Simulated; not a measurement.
Li$_{2}$Se: energy along a strain

Li$_{2}$Se, Fm-3m, a = 6.005 Å (as given, not relaxed at this level: -0.3 GPa). The program: r2SCAN, PAW, 500 eV, Γ-centred 8×8×8 mesh on 3 atoms, Gaussian smearing 0.05 eV; no spin polarisation. Cell vectors (Å): 0.000 3.002 3.002; 3.002 0.000 3.002; 3.002 3.002 0.000. The cell is strained by x per cent times the pattern (0 0 1 0 0 0) in the order xx yy zz yz xz xy (engineering shears), with fractional coordinates held. y is the free energy over the start, V0 = 18.045 Å³/atom.

| x (%) | y (meV/atom) |
| --- | --- |
| -6.00 | ? |
| -4.50 | 6.46 |
| -3.00 | 2.44 |
| -1.50 | 0.31 |
| 0.00 | 0.00 |
| 1.50 | 1.44 |
| 3.00 | 4.56 |
| 4.50 | 9.29 |
| 5.25 | 12.24 |
| 6.00 | 15.57 |

Fit y = c1 x + c2 x² + c3 x³ to the other rows, get the stiffness along the pattern, and predict the missing energy.

Least squares on the rows shown. y = 0.38362 x + 0.38892 x² − 0.0034009 x³. The clamped-ion stiffness p·C·p = 2 × 3.889 eV × 160.2 / 18.045 Å³ = 69 GPa, which is C33 in these axes (C11 of the cubic crystal) (second derivative at the start, which stands under stress). At x = -6.00 the fit asked for gives 12.43 meV/atom. The run gave 12.48 meV/atom, so the fit is 0.05 meV/atom too low, a small miss on the scale of the series.

Time and hardware: 10 of the runs behind this (r2SCAN single point; inputs of 3 atoms) needed 7 to 9.8 s of wall time each (median 8.8 s), on one thread of Arm Neoverse N1 or Arm Neoverse V1. The hosts were shared, so the times are rough. The program was a development build.
